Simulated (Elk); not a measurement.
An Elk run on ErBi with settings drawn from a wide range, so not all are converged; totals and levels move with the basis, and no second program has checked them. All numbers below come from DFT, LDA (Perdew-Zunger), all-electron APW+lo, Dirac cores, scalar-relativistic bands in Elk 11.2.3 with local patches. Elk's input is in atomic units.

Command: `OMP_NUM_THREADS=1 elk`

```
tasks
  0
  110
  115
  15
  10
  21

xctype
  2

rgkmax
  7.5

gmaxvr
  10

lmaxapw
  8

lmaxo
  5

lmaxi
  3

nrmtscf
  1.5

nempty
  8

epspot
  1e-06

epsengy
  1e-05

maxscl
  100

swidth
  0.001

stype
  1

lradstp
  4

mixtype
  3

hmaxvr
  4

reducebf
  0.5

spinpol
  .true.

tforce
  .true.

sppath
  './'

avec
  0.00000000000 5.76592777522 5.76592777522
  5.76592777522 0.00000000000 5.76592777522
  5.76592777522 5.76592777522 0.00000000000

atoms
  2
  'Er.in'
  1
  0.500000000000 0.500000000000 0.500000000000   0.000 0.000 -0.200
  'Bi.in'
  1
  0.000000000000 0.000000000000 0.000000000000   0.000 0.000 0.000

ngridk
  6 6 6

wplot
  120 100 1
  -0.55 0.3

plot1d
  8 30
  0.0000000000 0.0000000000 0.0000000000
  0.5000000000 0.0000000000 0.5000000000
  0.6250000000 0.2500000000 0.6250000000
  0.3750000000 0.3750000000 0.7500000000
  0.0000000000 0.0000000000 0.0000000000
  0.5000000000 0.5000000000 0.5000000000
  0.5000000000 0.2500000000 0.7500000000
  0.5000000000 0.0000000000 0.5000000000
```

Muffin-tin radii in the species files: Er 2.56, Bi 2.56 bohr.

The cell comes from COD entry 1539423, which wasn't checked; take it as a given geometry. The listed cell was then made from it by scaling, straining or moving an atom.

**Question.** What does the run give?

**Answer.** It refused before any iteration.
```
Error(init0): requested spin-polarised run with spin-unpolarised
 exchange-correlation functional
```

Run time: the Elk run behind this (2 atoms in its input) lasted 0.01 s of wall time on one thread (processor not recorded).
